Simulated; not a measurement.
# SiH₁₀O₄F₆: Electric field gradients

The cell is a Materials Project structure (computed, not necessarily an observed phase), taken as it stands.

```cif
data_SiH10O4F6
_symmetry_space_group_name_H-M 'P2_1/c'
_symmetry_Int_Tables_number 14
_cell_length_a 5.9370
_cell_length_b 9.8008
_cell_length_c 6.4462
_cell_angle_alpha 90.000
_cell_angle_beta 104.469
_cell_angle_gamma 90.000
loop_
_atom_site_label
_atom_site_type_symbol
_atom_site_symmetry_multiplicity
_atom_site_Wyckoff_symbol
_atom_site_fract_x
_atom_site_fract_y
_atom_site_fract_z
Si Si 2 a 0.0000 0.5000 0.5000
H3 H 4 e 0.7870 0.6226 0.0865
H7 H 4 e 0.8281 0.6179 0.8497
H11 H 4 e 0.5671 0.6942 0.8716
H15 H 4 e 0.2566 0.7251 0.7627
H19 H 4 e 0.3899 0.8565 0.8703
O23 O 4 e 0.7091 0.6142 0.9322
O27 O 4 e 0.4039 0.7749 0.7862
F31 F 4 e 0.9364 0.6339 0.3283
F35 F 4 e 0.7162 0.4809 0.4885
F39 F 4 e 0.9717 0.3907 0.2869
```

One atom of each set is listed.

Computed with an electronic-structure code: DFT, PBE, plane waves and PAW, scalar-relativistic, 420 eV cutoff, Γ-centred 4×3×4 k-points, Fermi–Dirac smearing 0.02 eV.

Conventions: |V_zz| ≥ |V_yy| ≥ |V_xx|, η = (V_xx − V_yy)/V_zz, C_Q = eQV_zz/h. ν_Q = 3|C_Q|/[2I(2I − 1)].

H-2: I = 1, Q = 2.858 mb; 17O: I = 5/2, Q = -25.58 mb. Nuclear quadrupole moments: year-2017 set (Pyykkö).

**Question.** What field gradients does the calculation give at each kind of site?

**Answer.** 

```csv
site,atoms,first shell,C_Q (MHz),η,ν_Q (MHz)
H3,4,1 O at 0.99 Å; also 1 F at 1.59 Å,0.215,0.13,0.322
H7,4,1 O at 0.99 Å; also 1 F at 1.65 Å,0.227,0.13,0.340
H11,4,"2 O at 1.15–1.27 Å, angle 174°",0.039,0.27,0.058
H15,4,1 O at 0.98 Å; also 1 F at 1.73 Å,0.245,0.10,0.368
H19,4,1 O at 0.98 Å; also 1 F at 1.73 Å,0.241,0.10,0.361
O23,4,3 H at 0.99–1.15 Å,8.20,0.45,1.23
O27,4,3 H at 0.98–1.27 Å,7.95,0.67,1.19
```

At H3, H7, H15 and H19 V_zz points along its bond to O (within 2°) in each case. At H11 V_zz points along the line of its two bonds (within 3°). At O23 V_zz stands upright on the plane through its three neighbours (within 9°).

Si, F have no stable isotope with a ground-state quadrupole moment in the table, so these sites are left out.

The largest force is 0.4 eV/Å, so the atoms aren't at the calculated equilibrium and relaxing them would move these values. The lattice is static: at room temperature water may turn and average the couplings of its hydrogen.

Hardware: 1 thread of Intel Xeon Platinum 8259CL CPU @ 2.50GHz (Skylake/Cascade Lake) (x86_64; 32 cores open to the job, memory cap 2.5 GiB, no GPU), a shared host with a load of 0.4 a core. Wall time 74 s, CPU time 75 s, peak memory 1.1 GiB.
